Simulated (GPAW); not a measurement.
# As (R-3m) in GPAW: settings compared, part 2 of 2

GPAW 26.7.0. The steps go on from the part before.

## (3) Relaxation of cell and atoms, LDA

Contents of run.py:

```python
import spglib
from ase import Atoms
from ase.filters import FrechetCellFilter
from ase.io import read, write
from ase.optimize import LBFGS
from gpaw import GPAW, PW

atoms = read('As.cif')
cell, positions, numbers = spglib.find_primitive(
    (atoms.cell[:], atoms.get_scaled_positions(), atoms.numbers), symprec=1e-4)
atoms = Atoms(numbers, cell=cell, scaled_positions=positions, pbc=True)

calc = GPAW(mode=PW(600),
            xc='LDA',
            kpts={'size': (6, 6, 6), 'gamma': True},
            occupations={'name': 'fermi-dirac', 'width': 0.05},
            nbands=13,
            convergence={'density': 1e-06, 'energy': 1e-06, 'eigenstates': 1e-10},
            maxiter=150,
            txt='gpaw.txt')
atoms.calc = calc
opt = LBFGS(FrechetCellFilter(atoms), trajectory='relax.traj', logfile='-')
done = opt.run(fmax=0.02, steps=100)
calc.write('gs.gpw')
write('result.traj', atoms)
print('Converged:', done)
print('Cell:', atoms.cell.cellpar().round(4))
print('Volume:', round(atoms.get_volume(), 4))
print(atoms.get_scaled_positions().round(5))
```

Contents of As.cif:

```cif
data_As
_cell_length_a 3.76159380
_cell_length_b 3.76159380
_cell_length_c 10.54218598
_cell_angle_alpha 90.00000000
_cell_angle_beta 90.00000000
_cell_angle_gamma 120.00000000
_space_group_name_H-M_alt 'R-3m'
_space_group_name_Hall '-R 3 2"'
_space_group_IT_number 166
loop_
_space_group_symop_operation_xyz
'x,y,z'
'-x,-y,-z'
'-y,x-y,z'
'y,-x+y,-z'
'-x+y,-x,z'
'x-y,x,-z'
'y,x,-z'
'-y,-x,z'
'x-y,-y,-z'
'-x+y,y,z'
'-x,-x+y,-z'
'x,x-y,z'
'x+2/3,y+1/3,z+1/3'
'-x+2/3,-y+1/3,-z+1/3'
'-y+2/3,x-y+1/3,z+1/3'
'y+2/3,-x+y+1/3,-z+1/3'
'-x+y+2/3,-x+1/3,z+1/3'
'x-y+2/3,x+1/3,-z+1/3'
'y+2/3,x+1/3,-z+1/3'
'-y+2/3,-x+1/3,z+1/3'
'x-y+2/3,-y+1/3,-z+1/3'
'-x+y+2/3,y+1/3,z+1/3'
'-x+2/3,-x+y+1/3,-z+1/3'
'x+2/3,x-y+1/3,z+1/3'
'x+1/3,y+2/3,z+2/3'
'-x+1/3,-y+2/3,-z+2/3'
'-y+1/3,x-y+2/3,z+2/3'
'y+1/3,-x+y+2/3,-z+2/3'
'-x+y+1/3,-x+2/3,z+2/3'
'x-y+1/3,x+2/3,-z+2/3'
'y+1/3,x+2/3,-z+2/3'
'-y+1/3,-x+2/3,z+2/3'
'x-y+1/3,-y+2/3,-z+2/3'
'-x+y+1/3,y+2/3,z+2/3'
'-x+1/3,-x+y+2/3,-z+2/3'
'x+1/3,x-y+2/3,z+2/3'
loop_
_atom_site_label
_atom_site_type_symbol
_atom_site_symmetry_multiplicity
_atom_site_Wyckoff_symbol
_atom_site_fract_x
_atom_site_fract_y
_atom_site_fract_z
_atom_site_occupancy
As1 As 6 c 0.0000000000 0.0000000000 0.2260000000 1
```

Potentials or basis: the program's PAW data sets (release 1.2.1) made for this functional, pw.

Command:

```
$ OMP_NUM_THREADS=1 python run.py
```

gpaw.txt:

```text
__  _  _
 | _ |_)|_||  |
 |__||  | ||/\| - 26.7.0

Input parameters:
  mode=PW(ecut=600.0),
  convergence={'density': 1e-06, 'energy': 1e-06, 'eigenstates': 1e-10},
  kpts=MonkhorstPack(size=(6, 6, 6), gamma=True),
  maxiter=150,
  nbands=13,
  occupations=Occupations(name='fermi-dirac', width=0.05),
  xc=XC(name='LDA')

Diagonalizing LCAO Hamiltonian
Converting LCAO to pw mode

       As

       As

Atoms  # Å, Bohr magnetons
|   | symbol |         x |         y |        z |    initial magnetic moments |
|---|--------|-----------|-----------|----------|-----------------------------|
| 0 |     As | -0.000000 |  0.000000 | 2.382534 | ( 0.0000,  0.0000,  0.0000) |
| 1 |     As | -0.000000 | -0.000000 | 8.159652 | ( 0.0000,  0.0000,  0.0000) |

Unit cell  # Å
| periodic |         x |         y |        z |  lengths |    angles |
|----------|-----------|-----------|----------|----------|-----------|
|      yes |  1.880797 |  1.085879 | 3.514062 | 4.131000 | 54.167000 |
|      yes | -1.880797 |  1.085879 | 3.514062 | 4.131000 | 54.167000 |
|      yes |  0.000000 | -2.171757 | 3.514062 | 4.131000 | 54.167000 |

Number of symmetries: 12
Symmetry operations  # r_c * U_cc + t_c -> r_c
|    | kind |            matrix            |
|----|------|------------------------------|
|  0 |  E   |  1, 0, 0,  0, 1, 0,  0, 0, 1 |
|  1 |  σ   |  1, 0, 0,  0, 0, 1,  0, 1, 0 |
|  2 |  σ   |  0, 1, 0,  1, 0, 0,  0, 0, 1 |
|  3 |  C3  |  0, 1, 0,  0, 0, 1,  1, 0, 0 |
|  4 |  C3  |  0, 0, 1,  1, 0, 0,  0, 1, 0 |
|  5 |  σ   |  0, 0, 1,  0, 1, 0,  1, 0, 0 |
|  6 |  C2  |  0, 0,-1,  0,-1, 0, -1, 0, 0 |
|  7 |  S6  |  0, 0,-1, -1, 0, 0,  0,-1, 0 |
[... 178 lines left out ...]
       As

       As

Atoms  # Å, Bohr magnetons
|   | symbol |         x |         y |        z |    initial magnetic moments |
|---|--------|-----------|-----------|----------|-----------------------------|
| 0 |     As | -0.000000 |  0.000000 | 2.380824 | ( 0.0000,  0.0000,  0.0000) |
| 1 |     As | -0.000000 | -0.000000 | 8.140411 | ( 0.0000,  0.0000,  0.0000) |

Unit cell  # Å
| periodic |         x |         y |        z |  lengths |    angles |
|----------|-----------|-----------|----------|----------|-----------|
|      yes |  1.879243 |  1.084981 | 3.507078 | 4.124116 | 54.216314 |
|      yes | -1.879243 |  1.084981 | 3.507078 | 4.124116 | 54.216314 |
|      yes |  0.000000 | -2.169963 | 3.507078 | 4.124116 | 54.216314 |

Number of symmetries: 12
Symmetry operations  # r_c * U_cc + t_c -> r_c
|    | kind |            matrix            |
|----|------|------------------------------|
|  0 |  E   |  1, 0, 0,  0, 1, 0,  0, 0, 1 |
|  1 |  σ   |  1, 0, 0,  0, 0, 1,  0, 1, 0 |
|  2 |  σ   |  0, 1, 0,  1, 0, 0,  0, 0, 1 |
|  3 |  C3  |  0, 1, 0,  0, 0, 1,  1, 0, 0 |
|  4 |  C3  |  0, 0, 1,  1, 0, 0,  0, 1, 0 |
|  5 |  σ   |  0, 0, 1,  0, 1, 0,  1, 0, 0 |
|  6 |  C2  |  0, 0,-1,  0,-1, 0, -1, 0, 0 |
|  7 |  S6  |  0, 0,-1, -1, 0, 0,  0,-1, 0 |
[... 162 lines left out ...]
Stress tensor  # eV/Ang^3
|         x |         y |         z |
|-----------|-----------|-----------|
|  0.004402 |  0.000000 | -0.000000 |
| -0.000000 |  0.004402 | -0.000000 |
| -0.000000 | -0.000000 |  0.012692 |

Forces  # eV/Ang
|       x |       y |        z |
|---------|---------|----------|
| 0.00000 | 0.00000 |  0.18386 |  # As   0
| 0.00000 | 0.00000 | -0.18386 |  # As   1

Interpolating wave functions to new cell

       As

       As

Atoms  # Å, Bohr magnetons
|   | symbol |         x |        y |        z |    initial magnetic moments |
|---|--------|-----------|----------|----------|-----------------------------|
| 0 |     As | -0.000000 | 0.000000 | 2.359255 | ( 0.0000,  0.0000,  0.0000) |
| 1 |     As | -0.000000 | 0.000000 | 7.944339 | ( 0.0000,  0.0000,  0.0000) |
[... 183 lines left out ...]
Stress tensor  # eV/Ang^3
|         x |         y |        z |
|-----------|-----------|----------|
| -0.004940 |  0.000000 | 0.000000 |
|  0.000000 | -0.004940 | 0.000000 |
|  0.000000 |  0.000000 | 0.007916 |

Forces  # eV/Ang
|       x |       y |        z |
|---------|---------|----------|
| 0.00000 | 0.00000 | -0.02940 |  # As   0
| 0.00000 | 0.00000 |  0.02940 |  # As   1

Interpolating wave functions to new cell

       As

       As

Atoms  # Å, Bohr magnetons
|   | symbol |         x |        y |        z |    initial magnetic moments |
|---|--------|-----------|----------|----------|-----------------------------|
| 0 |     As | -0.000000 | 0.000000 | 2.353280 | ( 0.0000,  0.0000,  0.0000) |
| 1 |     As | -0.000000 | 0.000000 | 7.911097 | ( 0.0000,  0.0000,  0.0000) |
[... 807 lines left out ...]
Forces  # eV/Ang
|       x |        y |        z |
|---------|----------|----------|
| 0.00000 |  0.00000 | -0.00162 |  # As   0
| 0.00000 | -0.00000 |  0.00162 |  # As   1

# Writing to gs.gpw (mode='')
```

Hardware: 1 thread of Arm Neoverse V1, shared host.

Results:

```yaml
Free_energy: -10.8224 eV
Relaxed_volume: 20.56 Å³/atom
Relaxed_cell: a = 3.991 Å, b = 3.991 Å, c = 3.991 Å, α = 56.32°, β = 56.32°, γ = 56.32°
Space_group_after_relaxing_to_0.05_Å: R-3m (No. 166)
Energy_gained_by_relaxing: 10.6 meV/atom
Ionic_steps: 7
Pressure_after_relaxing: 0.0 GPa
Band_gap_on_the_k_mesh: none (metal or under the smearing width)
```

The path:
| step | energy change (eV) | largest force (eV/Å) | pressure (GPa) | volume (Å³) |
| --- | --- | --- | --- | --- |
| 1 | 0.0000 | 0.2122 | -1.26 | 43.06 |
| 2 | -0.0026 | 0.1839 | -1.15 | 42.90 |
| 3 | -0.0152 | 0.0294 | 0.10 | 41.41 |
| 4 | -0.0160 | 0.0406 | 0.23 | 41.24 |
| 5 | -0.0184 | 0.0605 | 0.49 | 40.90 |
| 6 | -0.0202 | 0.0511 | 0.41 | 40.89 |
| 7 | -0.0212 | 0.0016 | 0.01 | 41.11 |

Final structure:
```yaml
crystal:
  lattice:
    - [1.88334, 1.08735, 3.34603]
    - [-1.88334, 1.08735, 3.34603]
    - [0.00000, -2.17469, 3.34603]
  atoms:
    - { symbol: As, position: [0.22948, 0.22948, 0.22948] }
    - { symbol: As, position: [0.77052, 0.77052, 0.77052] }
```

Caveat: the real-space grid changes only in steps as the cell moves. LDA usually gives volumes a few per cent too small.
